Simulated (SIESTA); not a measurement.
An input for SIESTA 5.4.2 (ThSb):

Contents of ThSb.fdf:

```
SystemName                      ThSb
SystemLabel                     ThSb
NumberOfSpecies                 2
NumberOfAtoms                   2
%block ChemicalSpeciesLabel
  1  90 Th
  2  51 Sb
%endblock ChemicalSpeciesLabel
%include structure.fdf

%block kgrid.MonkhorstPack
    8   0   0  0.5
    0   8   0  0.5
    0   0   8  0.5
%endblock kgrid.MonkhorstPack
XC.Functional                   LDA
XC.Authors                      PW92
PAO.BasisSize                   DZDP
PAO.EnergyShift                 0.003 Ry
Mesh.Cutoff                     800 Ry
OccupationFunction              FD
ElectronicTemperature           0.05 eV
MaxSCFIterations                120
SCF.MustConverge                false
SCF.Mixer.Method                Pulay
SCF.Mixer.Weight                0.25
SCF.Mixer.History               8
SCF.DM.Tolerance                5.0e-05
SCF.H.Tolerance                 1.0e-03 eV
Harris.Functional               true
WriteForces                     true
Charge.Mulliken                 end
OpticalCalculation              true
Optical.Energy.Minimum          0.0 eV
Optical.Energy.Maximum          40 eV
Optical.Broaden                 0.2 eV
%block Optical.Mesh
  8 8 8
%endblock Optical.Mesh
Optical.OffsetMesh              true
Optical.PolarizationType        unpolarized
%block Optical.Vector
  0.0 0.0 1.0
%endblock Optical.Vector
%block PAO.PolarizationScheme
  Th non-perturbative
  Sb non-perturbative
%endblock PAO.PolarizationScheme
%block PAO.Basis
  Th 6 0.280
  n=6 0 2
    4.049 0.000
  n=7 0 2
    9.391 0.000
  n=6 1 2
    5.007 0.000
  n=7 1 2
    9.391 0.000
  n=5 2 2
    2.782 0.000
  n=6 2 2
    9.500 0.000
  Sb 4
  n=5 0 2
    5.972 0.000
  n=5 1 2
    7.827 0.000
  n=4 2 2
    3.490 0.000
  n=5 2 2
    7.827 0.000
%endblock PAO.Basis
```

Contents of structure.fdf:

```
LatticeConstant                 1.0 Ang
%block LatticeVectors
     0.0000000000     3.1590000000     3.1590000000
     3.1590000000     0.0000000000     3.1590000000
     3.1590000000     3.1590000000     0.0000000000
%endblock LatticeVectors
AtomicCoordinatesFormat         Fractional
%block AtomicCoordinatesAndAtomicSpecies
     0.0000000000     0.0000000000     0.0000000000  1  Th
     0.5000000000     0.5000000000     0.5000000000  2  Sb
%endblock AtomicCoordinatesAndAtomicSpecies
```

Potentials or basis: PseudoDojo 0.4 standard with unnamed-code NC actinides (PBE and LDA files), DZDP (energy shift 0.003 Ry; two zetas on semicore shells).

Launch:

```console
$ siesta ThSb.fdf > ThSb.out 2>&1
```

Question: How does this run end?

Answer: The run stopped without a result. It printed:

ThSb.out:

```text
[... set-up lines left out ...]
redata: Recompute H after scf cycle                 =   F
redata: Mix DM in first SCF step                    =   T
redata: Write Pulay info on disk                    =   F
redata: New DM Occupancy tolerance                  = 0.000000000001
redata: No kicks to SCF
redata: DM Mixing Weight for Kicks                  =     0.5000
redata: Require Harris convergence for SCF          =   F
redata: Harris energy tolerance for SCF             =     0.000100 eV
redata: Require DM convergence for SCF              =   T
[... 112 lines left out ...]
siesta: Eharris(eV) =   -7182.780345

Harris-functional calculation considered 'converged'

Using DM_out to compute the final energy and forces
 cellXC ERROR:  d2Exc/dn2 not implemented for built-in PW92
Stopping Program from Node:    0
 cellXC ERROR:  d2Exc/dn2 not implemented for built-in PW92
Stopping Program from Node:    0

Program received signal SIGABRT: Process abort signal.

Backtrace for this error:
```

The SIESTA run behind this (2 atoms in its input) lasted 32 s of wall time on one thread of Arm Neoverse V2. The host was shared, so the time is rough.
